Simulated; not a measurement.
**EuAl2Si2: a relaxation**

Aim: a sound relaxation of EuAl2Si2. The structure is shown as the input types it.

Computed with an electronic-structure code (DFT PBE, scalar-relativistic, plane waves, PAW; settings changed (as first typed), unless a step's input says otherwise).

### Step 1. Starting point

It takes space group P-3m1 (No. 164, trigonal). Conventional cell: a = 4.195 Å, b = 4.195 Å, c = 7.283 Å, α = 90.00°, β = 90.00°, γ = 120.00°. Eu (site symmetry -3m) has 6 Si at 3.08 Å in its first shell of neighbours. Al (site symmetry 3m) has 4 Si at 2.55 to 2.68 Å in its first shell of neighbours. Si (site symmetry 3m) has 4 Al at 2.55 to 2.68 Å and 3 Eu at 3.08 Å in its first shell of neighbours.

Coordinates:

```xyz
5
Lattice="4.1949 0.0000 0.0000 -2.0974 3.6329 0.0000 0.0000 0.0000 7.2831" Properties=species:S:1:pos:R:3 pbc="T T T"
Eu    0.0000    0.0000    0.0000
Al    0.0000    2.4219    4.5869
Al    2.0974    1.2110    2.6962
Si    0.0000    2.4219    1.9060
Si    2.0974    1.2110    5.3771
```

### Step 2. Running it

The input, input.yaml:

```yaml
crystal:
  lattice:
    - [4.19488981, 0.0, 0.0]
    - [-2.0974449, 3.63288114, 0.0]
    - [0.0, 0.0, 7.28311698]
  atoms:
    - { symbol: Eu, position: [0.0, 0.0, 0.0], spin: 2.0 }
    - { symbol: Al, position: [0.3333333333, 0.6666666667, 0.6298] }
    - { symbol: Al, position: [0.6666666667, 0.3333333333, 0.3702] }
    - { symbol: Si, position: [0.3333333333, 0.6666666667, 0.2617] }
    - { symbol: Si, position: [0.6666666667, 0.3333333333, 0.7383] }
basis:
  ecutwfc: 420
kpoints:
  mp_grid: { grid: [9, 9, 4] }
hamiltonian:
  xc: pbe
scf:
  occupations: { method: gaussian, width: 0.05 }
  lower_state_search: "off"
  max_iter: 60
output:
  forces: true
  eigenvalues: true
  stress: true
relax:
  adjacent_minimum: "off"
  f_tol: 0.005
  max_steps: 80
  cell: { stress_tol: 0.05 }
```

On the command line:

```
> dft run input.yaml --threads 8 --pin off --max-ram 14336MiB --backend cpu --events-out ev --progress --plain --runs-dir out
```

What it wrote:

```text
Error: inconsistent input (magnetization.spin_polarized): false but per-atom `spin:`, `per_species`, `initial_magnetization`, `magnetic_field`, or `spin_locking` is set
```

It took 0.02 s on 8 threads of Arm Neoverse V2, shared host; peak memory 0.03 GiB.

### Step 3. Reading the log

The run ended at the input check. The line that matters: «inconsistent input (magnetization.spin_polarized): false but per-atom `spin:`, `per_species`, `initial_magnetization`, `magnetic_field`, or `spin_locking` is set»

Look at the input: magnetization.spin_polarized is missing. Starting moments are given, but spin polarisation is off.

The cure: set magnetization.spin_polarized to true.

### Step 4. Again, with the input mended

Other changes include scf.max_iter, output requests, starting moments or positions.

input.yaml: that of step 2 with these lines changed.

```diff
@@ -6,3 +6,3 @@
   atoms:
-    - { symbol: Eu, position: [0.0, 0.0, 0.0], spin: 2.0 }
+    - { symbol: Eu, position: [0.0, 0.0, 0.0], spin: 7.38 }
     - { symbol: Al, position: [0.3333333333, 0.6666666667, 0.6298] }
@@ -20,7 +20,14 @@
   lower_state_search: "off"
-  max_iter: 60
 output:
   forces: true
+  stress: true
   eigenvalues: true
-  stress: true
+  populations: true
+  hubbard: { sites: [{ species: Eu, l: f }] }
+  write_density: true
+  write_potential: true
+  elf: true
+  volumetric_format: npy
+magnetization:
+  spin_polarized: true
 relax:
```

On the command line:

```
> dft run input.yaml --threads 8 --pin off --max-ram 14336MiB --backend cpu --events-out ev --progress --plain --runs-dir out
```

Excerpt of the output:

```text
[...]
Basis set: ecut = 420 eV, 2083 PW (Γ), exchange–correlation on 60×60×100 points (8 copies of the dense FFT grid, shifted against one another)
[...]
Magnetic group: BNS 164.85 (UNI 1315), of the structure as read, at distance tolerance 4.8e-5 Å
k-points: 43 of 324
[...]
SCF iter   1: F=—  HF=-11113.106107 eV  |F-HF|=—  |Δ(HF+E_count)|=         —  Δρ=1.83e-1 (↑1.83e-1 ↓1.40e-1)  dr2=4.08e0  dr2_m=2.64e1  M=7.073 μB ∫|m|=7.518 μB  β_m=1.00  ethr=3.10e-3  ⟨swp⟩=6.8  Hψ=11635  notcnv=0
preconditioner: auto → Resta (q_TF=auto, 2.206 Å⁻¹)  ε∞=7.2  [insulator: Δε(μ)=0.068 eV  Ē_g=7.238 eV  σ=0.050 eV  W_gap=0.63  n_scr=22 (ndim 8)  ℏωp=18.0 eV  f_vac=0.000  D(μ)=1.09/eV (n_scr^D=2)  ε∞_Penn≈7.2]
[...]
SCF iter   2: F=—  HF=-11107.160890 eV  |F-HF|=—  |Δ(HF+E_count)|=    5.95e0  Δρ=1.82e-2 (↑1.24e-2 ↓1.82e-2)  dr2=1.00e0  dr2_m=8.27e-2  M=6.864 μB ∫|m|=7.088 μB  β_m=0.30  ethr=3.10e-3  ⟨swp⟩=3.5  Hψ=6117  notcnv=0  defer=139
[...]
relax step   1: F+E_penalty+E_count = -11114.87142116 eV  Δ(F+E_penalty+E_count) = +0.000e0 eV  max|allowed force component| = 4.233e-1 eV/Å  Δτ_max = 0.0000 Å  P = -2.372 GPa  Ω = 110.991 Å³  (19 SCF iters, dr2 threshold 1.00e-7 eV, accepted)
[...]
Basis set: ecut = 420 eV, 2057 PW (Γ), exchange–correlation on 60×60×100 points (8 copies of the dense FFT grid, shifted against one another)
[...]
relax step   2: F+E_penalty+E_count = -11114.94003044 eV  Δ(F+E_penalty+E_count) = -6.861e-2 eV  max|allowed force component| = 8.978e-2 eV/Å  Δτ_max = 0.0316 Å  P = -0.009 GPa  Ω = 107.030 Å³  energy of the carried Pulay correction = +1.172e-3 eV  (10 SCF ite
[...]
relax step   3: F+E_penalty+E_count = -11114.94154655 eV  Δ(F+E_penalty+E_count) = -1.516e-3 eV  max|allowed force component| = 3.374e-2 eV/Å  Δτ_max = 0.0147 Å  P = +0.004 GPa  Ω = 106.759 Å³  energy of the carried Pulay correction = +1.254e-3 eV  (7 SCF iter
[...]
relax step   4: F+E_penalty+E_count = -11114.94166546 eV  Δ(F+E_penalty+E_count) = -1.189e-4 eV  max|allowed force component| = 3.647e-3 eV/Å  Δτ_max = 0.0045 Å  P = -0.021 GPa  Ω = 106.874 Å³  energy of the carried Pulay correction = +1.219e-3 eV  (7 SCF iter
Basis set: ecut = 420 eV, 2057 PW (Γ), exchange–correlation on 60×60×96 points (8 copies of the dense FFT grid, shifted against one another)
[...]
SCF iter   7: F=—  HF=-11114.940625 eV  |F-HF|=—  |Δ(HF+E_count)|=  1.36e-10  Δρ=3.58e-7 (↑3.58e-7 ↓4.06e-8)  dr2=1.30e-10  dr2_m=3.44e-11  M=6.865 μB ∫|m|=7.075 μB  β_m=0.81  ethr=1.00e-12  ⟨swp⟩=7.1  Hψ=9399  notcnv=0
SCF iter   8: F=-11114.940625 eV  HF=-11114.940625 eV  |F-HF|=1.82e-12  |Δ(HF+E_count)|=  3.64e-12  Δρ=2.72e-8 (↑2.72e-8 ↓1.16e-8)  dr2=6.50e-13  dr2_m=2.28e-13  M=6.865 μB ∫|m|=7.075 μB  ethr=1.00e-12  ⟨swp⟩=4.5  Hψ=8658  notcnv=0
[...]
relax step   5: F+E_penalty+E_count = -11114.94062507 eV  Δ(F+E_penalty+E_count) = +1.040e-3 eV  max|allowed force component| = 3.580e-3 eV/Å  Δτ_max = 0.0000 Å  P = -0.032 GPa  Ω = 106.874 Å³  stress off target by 3.52e-2 GPa  SCF on the basis re-selected at 
[...]
SCF converged after 8 iterations
Magnetization: 6.8646 μB (18.9323 up, 12.0677 down)
[...]
Free energy (F): -11114.940625 eV
[...]
E sigma→0 (E₀):  -11114.939218 eV
[...]
Fermi energy:    8.308210 eV
[...]
  P = ⅓ Tr σ = -0.0316 GPa (-0.316 kbar)
[...]
--- Relaxed structure (4 steps of the walk, 4 accepted, 1 SCFs on fresh bases) ---
[...]
```

It took 14 s on 8 threads of Arm Neoverse V2, shared host; peak memory 0.66 GiB.

Density in a lattice plane of the grid's cell (edges 4.19 and 7.01 Å, at 0.333 of the third edge), which holds Al and Si.

Values in e/Å³, 12 rows by 8 columns:
```
0.12 0.15 0.14 0.12 0.16 0.20 0.19 0.14
0.15 0.10 0.11 0.19 0.35 0.40 0.40 0.29
0.21 0.13 0.15 0.27 0.39 0.10 0.19 0.39
0.21 0.14 0.15 0.25 0.39 0.28 0.34 0.36
0.14 0.11 0.11 0.16 0.27 0.37 0.34 0.23
0.11 0.09 0.09 0.12 0.20 0.27 0.25 0.17
0.14 0.12 0.12 0.16 0.16 0.08 0.10 0.17
0.21 0.18 0.19 0.22 0.18 0.07 0.09 0.22
0.21 0.22 0.22 0.21 0.20 0.16 0.18 0.21
0.15 0.19 0.18 0.14 0.11 0.10 0.10 0.12
0.12 0.20 0.17 0.09 0.06 0.05 0.05 0.07
0.13 0.26 0.22 0.10 0.07 0.07 0.07 0.07
```
Columns run along the first of these edges and rows up along the second, over one cell in 8 and 12 even steps from the bottom left corner. Atoms in the plane (fractional): Al at (0.67, 0.37), Si at (0.67, 0.73).

ELF in the same plane.

Values, 12 rows by 8 columns:
```
0.09 0.09 0.08 0.14 0.60 0.81 0.78 0.43
0.42 0.12 0.17 0.60 0.81 0.73 0.77 0.79
0.72 0.42 0.51 0.78 0.64 0.41 0.34 0.76
0.70 0.46 0.54 0.74 0.68 0.30 0.41 0.75
0.46 0.28 0.33 0.53 0.70 0.79 0.78 0.65
0.30 0.24 0.25 0.36 0.60 0.79 0.75 0.51
0.46 0.39 0.41 0.49 0.27 0.01 0.03 0.42
0.70 0.58 0.62 0.73 0.42 0.09 0.03 0.66
0.72 0.66 0.68 0.73 0.66 0.31 0.43 0.71
0.42 0.40 0.40 0.43 0.39 0.33 0.34 0.41
0.09 0.13 0.12 0.08 0.11 0.14 0.13 0.10
0.09 0.23 0.18 0.07 0.15 0.34 0.29 0.09
```
Columns run along the first of these edges and rows up along the second, over one cell in 8 and 12 even steps from the bottom left corner. Atoms in the plane (fractional): Al at (0.67, 0.37), Si at (0.67, 0.73).

Both are smooth fields of the valence electrons: close to the nuclei they are not physical.

Spin density (up less down) in a lattice plane of the grid's cell (edges 4.19 and 7.01 Å, at 0.333 of the third edge), which holds Al and Si.

Ten even steps from ' ' (-0.01 e/Å³) to '@' (0.04 e/Å³):
```
++**%%##**====--::::::----==
==++++++====--::......::::--
--======----::..        ..::
::--------::..          ..::
::::----::::................
::::::::::........::........
..::::::::..................
::::::::::..................
::::::::::::::::::::::::::::
::::::::::::::::::::::::::::
::::::::::::::::::::::::::::
::::::::::::::::::::::::::::
..::::::::......::::::::....
::::::::::......::::::......
::::----::::::::::::::::::::
::--------::::::::::::::::::
----====--------------------
==++++++====----------------
++**%%##**++==----------====
++%%@@@@##++==----------====
```
Columns run along the first of these edges and rows up along the second, over one cell in 14 and 20 even steps from the bottom left corner. Atoms in the plane (fractional): Al at (0.67, 0.37), Si at (0.67, 0.73).

The highest ELF values outside the cores: 0.89 on the Al–Si line, 1.1 Å from Al; 0.86 beside Si, off the lines to its neighbours, 1.1 Å from Si; 0.83 on the Si–Al line, 1.3 Å from Si.

### Step 5. Outcome

```
                           quantity                              value
                          first try                            refused
                              cause  moments without spin polarisation
                         second try                          converged
energy (zero set by the potentials)                     -11114.9406 eV
                           pressure                          -0.03 GPa
                    gap on the mesh          none (metal on this mesh)
                    absolute moment                            7.08 μB
                      largest force                         0.004 eV/Å
```

What this shows: The mended input goes through.
